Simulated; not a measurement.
AlP: clamped-ion strain scan

All numbers below come from an electronic-structure code, DFT PBE, scalar-relativistic, plane waves, PAW. Settings: plane waves to 420 eV, k-mesh 9×9×4 (Γ-centred), Gaussian smearing 0.05 eV. No spin polarisation. Energies are free energies at this smearing, counted from the undisturbed cell; pressure is positive in compression.

Reference structure (as given, not relaxed at this level; it stands at 1.6 GPa; this wurtzite form isn't the usual structure):

```
CELL_PARAMETERS angstrom
3.86348 0.00000 0.00000
-1.93174 3.34587 0.00000
0.00000 0.00000 6.34144
ATOMIC_POSITIONS crystal
Al 0.33333 0.66667 0.00007
Al 0.66667 0.33333 0.50007
P 0.33333 0.66667 0.37493
P 0.66667 0.33333 0.87493
```

The cell is strained by ε times the Voigt pattern (0, 0, 0, 0, 1, 0) (xx, yy, zz, yz, xz, xy; engineering shear) with fractional coordinates fixed.

```tsv
ε	ΔE (meV/atom)	stress summed along the pattern (GPa, tension positive)	pressure (GPa)	gap on the mesh (eV)
-0.1000	31.6	-4.83	1.9	1.79
-0.0500	7.9	-2.43	1.7	1.91
0.0000	0.0	0.00	1.6	1.98
0.0250	2.0	1.22	1.6	1.96
0.0750	17.8	3.63	1.8	1.86
0.0875	24.2	?	1.8	?
```

By symmetry 0.1000 repeats -0.1000, -0.0750 repeats 0.0750, 0.0500 repeats -0.0500, -0.0250 repeats 0.0250 in energy; the slope of the energy along the path changes sign there.

Give the withheld values.

stress summed along the pattern (GPa, tension positive) at ε = 0.0875: 4.23; gap on the mesh (eV) at ε = 0.0875: 1.83.

Run times: 6 of the runs behind this (PBE single point; inputs of 4 atoms) needed 4.4 to 12 s of wall time each (median 12 s), on one thread (processor not recorded). Launch command: `dft run input.yaml --threads 1 --pin off --max-ram 1228MiB --backend cpu --events-out ev --progress --plain --runs-dir out`. The program was a development build.
